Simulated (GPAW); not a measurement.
# AgAu (P-6m2) in GPAW: convergence with smearing width (eV)

Aim: find how far smearing width (eV) must go before the results for AgAu settle, at r2SCAN. This setting moves, with any that are tied to it; all else stays.

Program: GPAW 26.7.0. These are calculated values, not measurements. Logs are shortened: lines on timing, memory, paths and dates and some standing lists are left out, and cuts for length are marked. The log counts tension as positive stress, the text compression.

## (1) The crystal as given

Symmetry: P-6m2, No. 187, hexagonal system. Conventional cell: a = 2.935 Å, b = 2.935 Å, c = 4.697 Å, α = 90.00°, β = 90.00°, γ = 120.00°. Around Au (site symmetry -6m2) lie 6 Ag at 2.90 Å and 6 Au at 2.94 Å. Around Ag (site symmetry -6m2) lie 6 Au at 2.90 Å and 6 Ag at 2.94 Å.

The cell comes from a database or a generator and needn't be the stable form of this composition.

## (2) With smearing width (eV) 0.5

File run.py:

```python
from ase import Atoms
from ase.dft.bandgap import bandgap
from ase.io import write
from ase.units import GPa
from gpaw import GPAW, PW

atoms = Atoms(['Au', 'Ag'],
              cell=[[2.9351665953, 0.0, 0.0],
                    [-1.4675832977, 2.5419288359, 0.0],
                    [0.0, 0.0, 4.69690505]],
              scaled_positions=[[0.6666666667, 0.3333333333, 0.0],
                                [0.0, 0.0, 0.5]],
              pbc=True)

calc = GPAW(mode=PW(600),
            xc='MGGA_X_R2SCAN+MGGA_C_R2SCAN',
            kpts={'size': (8, 8, 5), 'gamma': True},
            occupations={'name': 'methfessel-paxton', 'order': 0, 'width': 0.5},
            nbands=27,
            convergence={'density': 1e-05, 'energy': 1e-05},
            maxiter=100,
            txt='gpaw.txt')
atoms.calc = calc
energy = atoms.get_potential_energy()
forces = atoms.get_forces()
stress = atoms.get_stress()
calc.write('gs.gpw')
write('result.traj', atoms)
print(f'Energy: {energy:.6f} eV')
print('Forces (eV/A):')
print(forces.round(4))
print('Stress (GPa):', (stress / GPa).round(3))
print('Fermi level:', round(calc.get_fermi_level(), 4), 'eV')
print(f'Gap: {bandgap(calc)[0]:.4f} eV, direct: {bandgap(calc, direct=True)[0]:.4f} eV')
```

Potentials or basis: GPAW PAW data sets (gpaw-data 1.2.1), pw.

The run is started by

```bash
OMP_NUM_THREADS=1 python run.py
```

gpaw.txt:

```text
__  _  _
 | _ |_)|_||  |
 |__||  | ||/\| - 26.7.0

Input parameters:
  mode=PW(ecut=600.0),
  convergence={'density': 1e-05, 'energy': 1e-05},
  kpts=MonkhorstPack(size=(8, 8, 5), gamma=True),
  maxiter=100,
  nbands=27,
  occupations=Occupations(name='methfessel-paxton', order=0, width=0.5),
  xc=XC(name='MGGA_X_R2SCAN+MGGA_C_R2SCAN')

Diagonalizing LCAO Hamiltonian
Converting LCAO to pw mode

       Ag

           Au

Atoms  # Å, Bohr magnetons
|   | symbol |        x |        y |        z |    initial magnetic moments |
|---|--------|----------|----------|----------|-----------------------------|
| 0 |     Au | 1.467583 | 0.847310 | 0.000000 | ( 0.0000,  0.0000,  0.0000) |
| 1 |     Ag | 0.000000 | 0.000000 | 2.348453 | ( 0.0000,  0.0000,  0.0000) |

Unit cell  # Å
| periodic |         x |        y |        z |  lengths |     angles |
|----------|-----------|----------|----------|----------|------------|
|      yes |  2.935167 | 0.000000 | 0.000000 | 2.935167 |  90.000000 |
|      yes | -1.467583 | 2.541929 | 0.000000 | 2.935167 |  90.000000 |
|      yes |  0.000000 | 0.000000 | 4.696905 | 4.696905 | 120.000000 |

Number of symmetries: 12
Symmetry operations  # r_c * U_cc + t_c -> r_c
|    | kind |            matrix            |
|----|------|------------------------------|
|  0 |  σ   |  1, 1, 0,  0,-1, 0,  0, 0, 1 |
|  1 |  C2  |  1, 1, 0,  0,-1, 0,  0, 0,-1 |
|  2 |  E   |  1, 0, 0,  0, 1, 0,  0, 0, 1 |
|  3 |  σ   |  1, 0, 0,  0, 1, 0,  0, 0,-1 |
|  4 |  C3  |  0, 1, 0, -1,-1, 0,  0, 0, 1 |
|  5 |  S3  |  0, 1, 0, -1,-1, 0,  0, 0,-1 |
|  6 |  σ   |  0,-1, 0, -1, 0, 0,  0, 0, 1 |
|  7 |  C2  |  0,-1, 0, -1, 0, 0,  0, 0,-1 |
|  8 |  σ   | -1, 0, 0,  1, 1, 0,  0, 0, 1 |
|  9 |  C2  | -1, 0, 0,  1, 1, 0,  0, 0,-1 |
| 10 |  C3  | -1,-1, 0,  1, 0, 0,  0, 0, 1 |
| 11 |  S3  | -1,-1, 0,  1, 0, 0,  0, 0,-1 |

BZ-sampling:
  Number of BZ points: 320
  Number of IBZ points: 30

  Monkhorst-Pack size: [8, 8, 5]
  Monkhorst-Pack shift: [0.0625, 0.0625, 0.0]

K-points  # in reciprocal-cell coordinates
|     |                                coordinates |     weight |
|-----|--------------------------------------------|------------|
|   0 | (  0.00000000,   0.00000000,   0.00000000) | 0.00312500 |
|   1 | (  0.00000000,   0.00000000,   0.20000000) | 0.00625000 |
|   2 | (  0.00000000,   0.00000000,   0.40000000) | 0.00625000 |
|   3 | (  0.12500000,   0.00000000,   0.00000000) | 0.01875000 |
|   4 | (  0.12500000,   0.00000000,   0.20000000) | 0.03750000 |
|   5 | (  0.12500000,   0.00000000,   0.40000000) | 0.03750000 |
|   6 | (  0.25000000,  -0.12500000,   0.00000000) | 0.01875000 |
|   7 | (  0.25000000,  -0.12500000,   0.20000000) | 0.03750000 |
|   8 | (  0.25000000,  -0.12500000,   0.40000000) | 0.03750000 |
|   9 | (  0.25000000,   0.00000000,   0.00000000) | 0.01875000 |
| ... |                                            |            |
|  29 | (  0.50000000,   0.50000000,   0.40000000) | 0.01875000 |

Plane wave coefficients: 1188
Cutoff: 600.0 eV

Spin-components: 1 (collinear spins)
Bands:           27
Projectors:      12
Spin-degeneracy: 2
Datatype:        complex128

Parallelization:
  kpt:    1
  domain: 1
  band:   1

Density:
  Valence electrons: 28.0
  Components: 1
  Grid points: [18 18 27]
  Charge: 0.0  # |e|

Potential:
  Grid points: [18 18 27]

species:
  Au:
    name:    Gold
    Z:       79.0
    valence: 11
    core:    68
    charge:  0.0  # [|e|]
    compensation charges:
      type: gauss
      rc: 0.42  # [Å]
      lmax: 2
    cutoffs:
      filter: 2.33  # [Å]
      core: 2.81  # [Å]
    projectors
    | kind |    occ | energy [eV] | rcut [Å] |
    |------|--------|-------------|----------|
    |   6s |  1.000 |      -5.728 |    1.323 |
    |   6p |  0.000 |      -0.775 |    1.323 |
    |   5d | 10.000 |      -6.891 |    1.323 |
    |    s |        |      21.484 |    1.323 |
    |    p |        |      26.436 |    1.323 |
    |    d |        |      20.321 |    1.323 |

    Using partial waves for Au as LCAO basis

  Ag:
    name:    Silver
    Z:       47.0
    valence: 17
    core:    30
    charge:  0.0  # [|e|]
    compensation charges:
      type: gauss
      rc: 0.40  # [Å]
      lmax: 2
    cutoffs:
      filter: 2.35  # [Å]
      core: 2.19  # [Å]
    projectors
    | kind |    occ | energy [eV] | rcut [Å] |
    |------|--------|-------------|----------|
    |   5s |  1.000 |      -4.401 |    1.286 |
    |   4p |  6.000 |     -58.577 |    1.328 |
    |   5p |  0.000 |      -0.738 |    1.328 |
    |   4d | 10.000 |      -7.446 |    1.180 |
    |    s |        |      22.811 |    1.286 |
    |    d |        |      19.766 |    1.180 |

    Using partial waves for Ag as LCAO basis

Reference energy: -661196.097463  # eV

eigensolver:
  PPCG
  Converge bands: occupied
  niter=2

density mixing:
  MSR1-Mixer
  Pratt-step length: 0.05
  Maximum mixing coefficient: 0.75
  Old densities: 10
  SVD Regularization: 0.005
  Good broyden scale: 1.0
  Trust region scale: 1.0
  Backstep threshold: 4.0
  History deletion threshold: 6.0
  Fourier metric: weight=20.0, sigma=0.015

occupation numbers:
  Methfessel-Paxton:
    width: 0.5000  # eV
    order: 0

poisson solver:
  ecut: 4800.0  # eV

xc functional:
  name: MGGA_X_R2SCAN+MGGA_C_R2SCAN with 2 nearest neighbor stencil

convergence criteria:
- Maximum integral of absolute [dens]ity change: 1e-05 electrons / valence electron
- Maximum [total energy] change in last 3 cyles: 1e-05 eV / valence electron
- Maximum integral of absolute [eigenst]ate change: 4e-08 eV^2 / valence electron
maximum number of iterations: 100

SCF iterations
|iter     | |      energy | eigst |  dens |
|---------|-|-------------|-------|-------|
|iter:   1| |  -41.212221 | -0.36 |       |
|iter:   2| |  -35.840396 | -1.52 | -1.22 |
|iter:   3| |  -35.783476 | -3.39 | -1.42 |
|iter:   4| |  -35.727389 | -3.16 | -1.54 |
|iter:   5| |  -35.727415 | -2.98 | -1.82 |
|iter:   6| |  -35.731135 | -3.85 | -2.34 |
|iter:   7| |  -35.730425 | -4.15 | -2.48 |
|iter:   8| |  -35.730211 | -5.75 | -2.91 |
|iter:   9| |  -35.730111 | -5.78 | -3.17 |
|iter:  10| |  -35.730094c| -6.29 | -3.63 |
|iter:  11| |  -35.730093c| -7.30 | -4.33 |
|iter:  12| |  -35.730092c| -7.98c| -4.85 |
|iter:  13| |  -35.730092c| -8.83c| -5.51c|

Converged in 13 steps
Energy contributions relative to reference atoms: (reference = -661196.097463)

Energy contributions:
  Kinetic:          11.507265
  Coulomb:         -12.339056
  Zero:              0.264992
  External:          0.000000
  Xc:              -35.114809
  Entropy:          -0.096969
  Spinorbit:         0.000000
  ----------------------------
  Free energy:     -35.778577
  Extrapolated:    -35.730092

dipole moment: (-1.464888, -9.659116, -16.002290)  # |e|*Ang

Fermi level: 8.604
Eigenvalues  # (at kpt = [0.000, 0.000, 0.000])
| band index |      eig [eV] | occ [0-2] |
|------------|---------------|-----------|
|          0 |       -48.511 |     2.000 |
|        ... |               |           |
|          7 |         3.784 |     2.000 |
|          8 |         4.158 |     2.000 |
|          9 |         4.158 |     2.000 |
|         10 |         4.347 |     2.000 |
|         11 |         4.347 |     2.000 |
|         12 |         5.812 |     2.000 |
[... 8 lines left out ...]
|         21 |        29.936 |     0.000 |
|         22 |        29.936 |     0.000 |
|        ... |               |           |
|         26 |        34.964 |     0.000 |

No gap
No difference between direct/indirect transitions

Forces  # eV/Ang
|        x |        y |       z |
|----------|----------|---------|
| -0.00000 |  0.00000 | 0.00000 |  # Au   0
|  0.00000 | -0.00000 | 0.00000 |  # Ag   1

Stress tensor  # eV/Ang^3
|         x |         y |         z |
|-----------|-----------|-----------|
| -0.003921 | -0.000000 |  0.000000 |
| -0.000000 | -0.003921 |  0.000000 |
|  0.000000 |  0.000000 | -0.013399 |

# Writing to gs.gpw (mode='')
```

stdout:

```text
Energy: -35.730092 eV
Forces (eV/A):
[[-0.  0.  0.]
 [ 0. -0.  0.]]
Stress (GPa): [-0.628 -0.628 -2.147  0.     0.    -0.   ]
Fermi level: 8.6037 eV
Gap: 0.0000 eV, direct: 0.0000 eV
```

It took 83 s on 1 thread of Arm Neoverse V1, shared host; peak memory 0.34 GiB.

What came out:

* Free energy: -35.7786 eV
* Pressure: 1.1 GPa
* Band gap on the k mesh: none (metal or under the smearing width)

## (3) With smearing width (eV) 0.3

Changes to run.py since step 2:

```diff
@@ -17,3 +17,3 @@
             kpts={'size': (8, 8, 5), 'gamma': True},
-            occupations={'name': 'methfessel-paxton', 'order': 0, 'width': 0.5},
+            occupations={'name': 'methfessel-paxton', 'order': 0, 'width': 0.3},
             nbands=27,
```

Potentials or basis: GPAW PAW data sets (gpaw-data 1.2.1), pw.

The run is started by

```bash
OMP_NUM_THREADS=1 python run.py
```

Wall time 84 s (1 thread of Arm Neoverse V1, shared host); peak memory 0.34 GiB.

What came out:

* Free energy: -35.7470 eV
* Pressure: 1.2 GPa
* Band gap on the k mesh: none (metal or under the smearing width)

## (4) With smearing width (eV) 0.2

Changes to run.py since step 3:

```diff
@@ -17,3 +17,3 @@
             kpts={'size': (8, 8, 5), 'gamma': True},
-            occupations={'name': 'methfessel-paxton', 'order': 0, 'width': 0.3},
+            occupations={'name': 'methfessel-paxton', 'order': 0, 'width': 0.2},
             nbands=27,
```

The run is started by

```bash
OMP_NUM_THREADS=1 python run.py
```

It took 83 s on 1 thread of Arm Neoverse V1, shared host; peak memory 0.34 GiB.

The run converged. Its results:

```
Free energy            : -35.7387 eV
Pressure               : 1.3 GPa
Band gap on the k mesh : none (metal or under the smearing width)
```

## (5) With smearing width (eV) 0.15

Changes to run.py since step 4:

```diff
@@ -17,3 +17,3 @@
             kpts={'size': (8, 8, 5), 'gamma': True},
-            occupations={'name': 'methfessel-paxton', 'order': 0, 'width': 0.2},
+            occupations={'name': 'methfessel-paxton', 'order': 0, 'width': 0.15},
             nbands=27,
```

The run is started by

```bash
OMP_NUM_THREADS=1 python run.py
```

Run time: 83 s. Hardware: 1 thread of Arm Neoverse V1, shared host; peak memory 0.34 GiB.

It converged, with:

```
Free energy            : -35.7368 eV
Pressure               : 1.3 GPa
Band gap on the k mesh : none (metal or under the smearing width)
```

## (6) With smearing width (eV) 0.1

Changes to run.py since step 5:

```diff
@@ -17,3 +17,3 @@
             kpts={'size': (8, 8, 5), 'gamma': True},
-            occupations={'name': 'methfessel-paxton', 'order': 0, 'width': 0.15},
+            occupations={'name': 'methfessel-paxton', 'order': 0, 'width': 0.1},
             nbands=27,
```

Potentials or basis: GPAW PAW data sets (gpaw-data 1.2.1), pw.

The run is started by

```bash
OMP_NUM_THREADS=1 python run.py
```

It took 84 s on 1 thread of Arm Neoverse V1, shared host; peak memory 0.34 GiB.

The run converged. Its results:

```
Free energy            : -35.7355 eV
Pressure               : 1.2 GPa
Band gap on the k mesh : none (metal or under the smearing width)
```

## (7) With smearing width (eV) 0.05

Changes to run.py since step 6:

```diff
@@ -17,3 +17,3 @@
             kpts={'size': (8, 8, 5), 'gamma': True},
-            occupations={'name': 'methfessel-paxton', 'order': 0, 'width': 0.1},
+            occupations={'name': 'methfessel-paxton', 'order': 0, 'width': 0.05},
             nbands=27,
```

The run is started by

```bash
OMP_NUM_THREADS=1 python run.py
```

It took 85 s on 1 thread of Arm Neoverse V1, shared host; peak memory 0.34 GiB.

The run converged. Its results:

* Free energy: -35.7345 eV
* Pressure: 1.2 GPa
* Band gap on the k mesh: none (metal or under the smearing width)

## (8) With smearing width (eV) 0.025

Changes to run.py since step 7:

```diff
@@ -17,3 +17,3 @@
             kpts={'size': (8, 8, 5), 'gamma': True},
-            occupations={'name': 'methfessel-paxton', 'order': 0, 'width': 0.05},
+            occupations={'name': 'methfessel-paxton', 'order': 0, 'width': 0.025},
             nbands=27,
```

The run is started by

```bash
OMP_NUM_THREADS=1 python run.py
```

It took 83 s on 1 thread of Arm Neoverse V1, shared host; peak memory 0.34 GiB.

It converged, with:

```yaml
Free_energy: -35.7342 eV
Pressure: 1.2 GPa
Band_gap_on_the_k_mesh: none (metal or under the smearing width)
```

## (9) With smearing width (eV) 0.01

Changes to run.py since step 8:

```diff
@@ -17,3 +17,3 @@
             kpts={'size': (8, 8, 5), 'gamma': True},
-            occupations={'name': 'methfessel-paxton', 'order': 0, 'width': 0.025},
+            occupations={'name': 'methfessel-paxton', 'order': 0, 'width': 0.01},
             nbands=27,
```

Potentials or basis: GPAW PAW data sets (gpaw-data 1.2.1), pw.

The run is started by

```bash
OMP_NUM_THREADS=1 python run.py
```

Run time: 84 s. Hardware: 1 thread of Arm Neoverse V1, shared host; peak memory 0.34 GiB.

It converged, with:

```yaml
Free_energy: -35.7340 eV
Pressure: 1.2 GPa
Band_gap_on_the_k_mesh: none (metal or under the smearing width)
```

## (10) Result

| smearing width (eV) | energy less the tightest run, at zero smearing (meV/atom) | pressure (GPa) | SCF cycles | CPU time (s) | peak memory (GiB) |
| --- | --- | --- | --- | --- | --- |
| 0.5 | 1.94 | 1.13 | 13 | 83 | 0.34 |
| 0.3 | 1.95 | 1.21 | 13 | 84 | 0.34 |
| 0.2 | 0.22 | 1.25 | 13 | 83 | 0.34 |
| 0.15 | -0.29 | 1.26 | 13 | 83 | 0.34 |
| 0.1 | -0.20 | 1.23 | 13 | 83 | 0.34 |
| 0.05 | -0.08 | 1.20 | 13 | 85 | 0.34 |
| 0.025 | -0.03 | 1.19 | 13 | 83 | 0.34 |
| 0.01 | 0.00 | 1.18 | 13 | 84 | 0.34 |

Against the tightest run, the energy stays within 1 meV/atom from 0.2 on; the pressure stays within 0.1 GPa from 0.5 on. Narrower smearing needs a denser k mesh, so at a fixed mesh the narrowest width isn't the most accurate. The tightest run that finished is the yardstick and may itself not be fully converged.

Caveats: with these Cu and Au data sets, volumes or pressures lay over 1.5 % or 2 GPa off other programs in two to four cells of ten; the PAW data sets were made with another functional, which shifts forces and pressure a little.
